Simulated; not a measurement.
Input, command and steps of a relaxation.

```yaml
crystal:
  lattice:
    - [2.292028733, 1.323303406, 7.9843783346]
    - [-2.292028733, 1.323303406, 7.9843783346]
    - [0.0, -2.646606812, 7.9843783346]
  atoms:
    - { symbol: Tl, position: [0.0, 0.0, 0.0] }
    - { symbol: Bi, position: [0.5, 0.5, 0.5] }
    - { symbol: Te, position: [0.7593452291, 0.7593452291, 0.7593452291] }
    - { symbol: Te, position: [0.2406547709, 0.2406547709, 0.2406547709] }
basis:
  ecutwfc: 420
kpoints:
  mp_grid: { grid: [12, 12, 12] }
hamiltonian:
  xc: lda
scf:
  occupations: { method: gaussian, width: 0.02 }
output:
  forces: true
  stress: true
  eigenvalues: true
relax:
  adjacent_minimum: "off"
  f_tol: 0.005
  max_steps: 50
  cell: { stress_tol: 0.05 }
```

```bash
dft run input.yaml --threads 1 --pin off --max-ram 2560MiB --backend cpu --events-out ev --progress --plain --runs-dir out
```

Theory: DFT LDA, scalar-relativistic, plane waves, PAW.

Of 7 frames 7 are shown, positions in Å and forces in eV/Å; the SCF threshold varies from step to step. Steps run on the plane waves of an earlier cell, with a Pulay correction in the pressure. The basis is chosen afresh for the last frame, the zero of the energies, and at times for earlier ones too; energy and pressure step there, also at an unchanged geometry.

```xyz
4
Lattice="2.2920 1.3233 7.9844 -2.2920 1.3233 7.9844 0.0000 -2.6466 7.9844" Properties=species:S:1:pos:R:3:forces:R:3 pbc="T T T" step=1 free_energy_over_end_meV_per_atom=42.73 pressure_GPa=-3.34
Tl    0.0000    0.0000    0.0000    0.0000    0.0000    0.0000
Bi    0.0000    0.0000   11.9766    0.0000    0.0000    0.0000
Te    0.0000    0.0000   18.1887    0.0000    0.0000    0.0675
Te    0.0000    0.0000    5.7644    0.0000    0.0000   -0.0675
4
Lattice="2.2111 1.2766 7.7094 -2.2111 1.2766 7.7094 0.0000 -2.5532 7.7094" Properties=species:S:1:pos:R:3:forces:R:3 pbc="T T T" step=2 free_energy_over_end_meV_per_atom=14.17 pressure_GPa=1.17
Tl    0.0000    0.0000    0.0000    0.0000    0.0000    0.0000
Bi    0.0000    0.0000   11.5641    0.0000    0.0000    0.0000
Te    0.0000    0.0000   17.5843    0.0000    0.0000   -0.5587
Te    0.0000    0.0000    5.5439    0.0000    0.0000    0.5587
4
Lattice="2.2069 1.2742 7.6906 -2.2069 1.2742 7.6906 0.0000 -2.5484 7.6906" Properties=species:S:1:pos:R:3:forces:R:3 pbc="T T T" step=3 free_energy_over_end_meV_per_atom=1.56 pressure_GPa=0.06
Tl    0.0000    0.0000    0.0000    0.0000    0.0000    0.0000
Bi    0.0000    0.0000   11.5358    0.0000    0.0000    0.0000
Te    0.0000    0.0000   17.4199    0.0000    0.0000    0.1122
Te    0.0000    0.0000    5.6517    0.0000    0.0000   -0.1122
4
Lattice="2.2271 1.2858 7.6139 -2.2271 1.2858 7.6139 0.0000 -2.5717 7.6139" Properties=species:S:1:pos:R:3:forces:R:3 pbc="T T T" step=4 free_energy_over_end_meV_per_atom=-0.39 pressure_GPa=-0.12
Tl    0.0000    0.0000    0.0000    0.0000    0.0000    0.0000
Bi    0.0000    0.0000   11.4209    0.0000    0.0000    0.0000
Te    0.0000    0.0000   17.2676    0.0000    0.0000   -0.0021
Te    0.0000    0.0000    5.5742    0.0000    0.0000    0.0021
4
Lattice="2.2306 1.2879 7.5614 -2.2306 1.2879 7.5614 0.0000 -2.5757 7.5614" Properties=species:S:1:pos:R:3:forces:R:3 pbc="T T T" step=5 free_energy_over_end_meV_per_atom=-0.63 pressure_GPa=0.02
Tl    0.0000    0.0000    0.0000    0.0000    0.0000    0.0000
Bi    0.0000    0.0000   11.3420    0.0000    0.0000    0.0000
Te    0.0000    0.0000   17.1446    0.0000    0.0000   -0.0102
Te    0.0000    0.0000    5.5394    0.0000    0.0000    0.0102
4
Lattice="2.2319 1.2886 7.5519 -2.2319 1.2886 7.5519 0.0000 -2.5772 7.5519" Properties=species:S:1:pos:R:3:forces:R:3 pbc="T T T" step=6 free_energy_over_end_meV_per_atom=-0.64 pressure_GPa=0.00
Tl    0.0000    0.0000    0.0000    0.0000    0.0000    0.0000
Bi    0.0000    0.0000   11.3279    0.0000    0.0000    0.0000
Te    0.0000    0.0000   17.1212    0.0000    0.0000   -0.0015
Te    0.0000    0.0000    5.5346    0.0000    0.0000    0.0015
4
Lattice="2.2319 1.2886 7.5519 -2.2319 1.2886 7.5519 0.0000 -2.5772 7.5519" Properties=species:S:1:pos:R:3:forces:R:3 pbc="T T T" step=7 free_energy_over_end_meV_per_atom=0.00 pressure_GPa=-0.01
Tl    0.0000    0.0000    0.0000    0.0000    0.0000    0.0000
Bi    0.0000    0.0000   11.3279    0.0000    0.0000    0.0000
Te    0.0000    0.0000   17.1212    0.0000    0.0000   -0.0016
Te    0.0000    0.0000    5.5346    0.0000    0.0000    0.0016
```

The run took 5.7 min on 1 thread of Arm Neoverse V2, with other jobs on the host, peak memory 0.9 GiB.

Spin–orbit coupling is left out, which can shift energies with elements as heavy as these.